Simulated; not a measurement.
# AgI: what relativity and spin–orbit coupling change

```
Ag I
1.0
     4.58000    0.00000    0.00000
     0.00000    4.58000    0.00000
     0.00000    0.00000    6.00000
Ag I
2 2
Direct
  0.00000 0.00000 0.00000
  0.50000 0.50000 0.00000
  0.50000 0.00000 0.30000
  0.00000 0.50000 0.70000
```

Atom numbers follow the list: Ag1, Ag2, I3, I4.

The cell is COD entry 1509387, as deposited and not checked against the literature; nothing was relaxed.

One fixed cell is solved with PBE by LAPW (all electrons) under different relativistic treatments. Pressure is positive in compression.

The runs use a Γ-centred 5×5×4 k mesh, Fermi–Dirac smearing of 0.01 eV, basis error target 1 meV/atom, no spin polarisation.

```json
{"setting": "scalar-relativistic", "P (GPa)": "0.65", "gap over the k mesh and a high-symmetry path (eV)": "1.31", "force I3 z (eV/Å)": "-0.175", "lowest level at Γ above −25 eV, from the valence-band top or, without a gap, the Fermi level (eV)": "-12.73"}
{"setting": "non-relativistic", "P (GPa)": "2.53", "gap over the k mesh and a high-symmetry path (eV)": "2.12", "force I3 z (eV/Å)": "0.040", "lowest level at Γ above −25 eV, from the valence-band top or, without a gap, the Fermi level (eV)": "-11.38"}
{"setting": "with spin–orbit coupling", "P (GPa)": "0.69", "gap over the k mesh and a high-symmetry path (eV)": "1.04", "force I3 z (eV/Å)": "-0.155", "lowest level at Γ above −25 eV, from the valence-band top or, without a gap, the Fermi level (eV)": "-12.99"}
```

Timing: 3 timed runs behind this (inputs of 4 atoms) took 38 s to 5.8 min of wall time each, on one thread of Intel Xeon 6975P-C (Granite Rapids) or Intel Xeon at 2.7 GHz. Launch command: `dft run input.yaml --threads 1 --pin off --max-ram 4096MiB --backend cpu --events-out ev --progress --plain --runs-dir out`. The hosts were shared, so the times are rough. The program was a development build.
